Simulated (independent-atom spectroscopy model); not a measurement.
## Microprobe k-ratios of Sb₄Te₇Pb

Material: Sb₄Te₇Pb, density 6.566 g/cm³ (from a DFT-relaxed cell). k-ratios are calculated against notional pure-element standards by Monte Carlo with 8000 tracks; absorption is included, secondary fluorescence is not, and H to Be give no line.

Beam 15 keV at normal incidence, take-off angle 40°.

| line | mass share (%) | k-ratio | k / mass fraction | escaping fraction | mean depth (nm) |
| --- | --- | --- | --- | --- | --- |
| Sb Lα | 30.7 | 0.302 | 0.98 | 0.87 | 250 |
| Te Lα | 56.3 | 0.539 | 0.96 | 0.88 | 240 |
| Pb Mα | 13.1 | 0.113 | 0.87 | 0.74 | 270 |

Run: 0.65 s of CPU time on 1 thread of Intel(R) Xeon(R) Processor @ 2.60GHz (shared host), peak memory 0.87 GiB. The time includes the standards where they had not yet been cached.
